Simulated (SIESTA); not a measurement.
Runs of SIESTA 5.4.2 on BaO. Symmetry: Fm-3m, No. 225, cubic system. Conventional cell: a = 5.500 Å, b = 5.500 Å, c = 5.500 Å, α = 90.00°, β = 90.00°, γ = 90.00°. Around Ba (site symmetry m-3m) lie 6 O at 2.75 Å. Around O (site symmetry m-3m) lie 6 Ba at 2.75 Å. 

```csv
task,level,potentials or basis,broadening (eV),window to (eV),optical mesh offset,gap on the mesh (eV),pressure (GPa),V0 of scaled cells (Å³/atom),B0 (GPa)
equation of state,LDA,"PseudoDojo 0.4 standard (LDA files), DZP (energy shift 0.003 Ry; two zetas on semicore shells; d shell added on Ba)",-,-,-,-,-,20.33,93
equation of state,PBEsol,"PseudoDojo 0.4 standard (PBEsol files), DZP (energy shift 0.003 Ry; two zetas on semicore shells; d shell added on Ba)",-,-,-,-,-,(a),85
band structure,LDA,"PseudoDojo 0.4 standard (LDA files), DZP (energy shift 0.003 Ry; two zetas on semicore shells; d shell added on Ba)",-,-,-,1.74,-2.0,-,-
band structure,PBEsol,"PseudoDojo 0.4 standard (PBEsol files), DZP (energy shift 0.003 Ry; two zetas on semicore shells; d shell added on Ba)",-,-,-,1.77,(b),-,-
optical spectrum,PBE,"PseudoDojo 0.4 standard (PBE files), DZP (energy shift 0.003 Ry; two zetas on semicore shells; d shell added on Ba)",0.3 eV,30 eV,true,1.88,(c),-,-
```

Alike in all rows: no spin polarisation; cell as given; k mesh 8 × 8 × 8; smearing fermi-dirac 0.05 eV; grid cutoff 800 Ry; energy shift 0.003 Ry.

Task: Fill in the values left out.

Result: (a) 20.92; (b) 0.5; (c) 4.1.

Caveats: this set's barium file shifts pressures by up to 1 GPa against other sets; the basis of atomic orbitals isn't converged, which shifts pressures, moduli and gaps; spin-orbit coupling is left out, which moves the levels of the heavy elements (some runs); the basis holds too few empty states to meet the f-sum rule, so the spectrum is short of weight at high energy (some runs); spectra need much finer meshes, so this one isn't converged (some runs); independent-particle spectra lack excitons (some runs).

A k mesh can miss the band edges, and the runs leave out spin-orbit coupling on Ba.

Run times: 5 timed runs behind this (inputs of 2 atoms) needed 39 s to 4.9 min of wall time each (median 49 s), on one thread of various Arm Neoverse and Intel Xeon processors. For example: LDA band structure, 39 s; PBEsol band structure, 41 s; LDA equation of state, 3.9 min; PBEsol equation of state, 4.9 min. Each time covers all that its run computed. The hosts were shared with other jobs.
